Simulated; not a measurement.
## Calculated ¹⁷O nuclear quadrupole resonance for CaSeO3

Cell: a computed structure from the Materials Project (it need not be an observed phase), taken as it stands.

Space group Pnma (No. 62); a = 6.4288, b = 8.3421, c = 5.3883 Å.

| site | Wyckoff | site symmetry | x | y | z |
| --- | --- | --- | --- | --- | --- |
| Ca | 4b | -1 | 0.5000 | 0.0000 | 0.0000 |
| Se | 4c | .m. | 0.0268 | 0.7500 | 0.0167 |
| O9 | 4c | .m. | 0.4206 | 0.2500 | 0.2051 |
| O10 | 8d | 1 | 0.1714 | 0.5921 | 0.1277 |

One atom of each set is listed.

All values are calculated (DFT, r2SCAN, plane waves and PAW, scalar-relativistic, 500 eV cutoff, Γ-centred 4×3×4 k-points, Fermi–Dirac smearing 0.02 eV), not measured.

¹⁷O: I = 5/2, Q = -25.58 mb (year-2017 value). Static lattice, zero field.

Q: At which frequencies do the ¹⁷O NQR lines lie?

A: For I = 5/2 and η = 0 the lines are 3|C_Q|/20 and twice that; η pulls their ratio below 2.

```json
{"site": "O9", "atoms": "4", "V_zz (10²¹ V/m²)": "13.83", "C_Q (MHz)": "-8.55", "η": "0.23", "line frequencies (MHz)": "1.35, 2.54"}
{"site": "O10", "atoms": "8", "V_zz (10²¹ V/m²)": "13.52", "C_Q (MHz)": "-8.36", "η": "0.16", "line frequencies (MHz)": "1.29, 2.49"}
```

At O9 and O10 V_zz points along its bond to Se (within 3°) in each case.

The largest force is 0.3 eV/Å, so the atoms aren't at the calculated equilibrium and relaxing them would move these values.

The run behind this (20 atoms in its input) needed 2 min of wall time on one thread of Arm Neoverse V1. The command was `dft run input.yaml --threads 1 --pin off --max-ram 2560MiB --backend cpu --events-out ev --progress --plain --runs-dir out`. The host was shared, and the program was a development build.
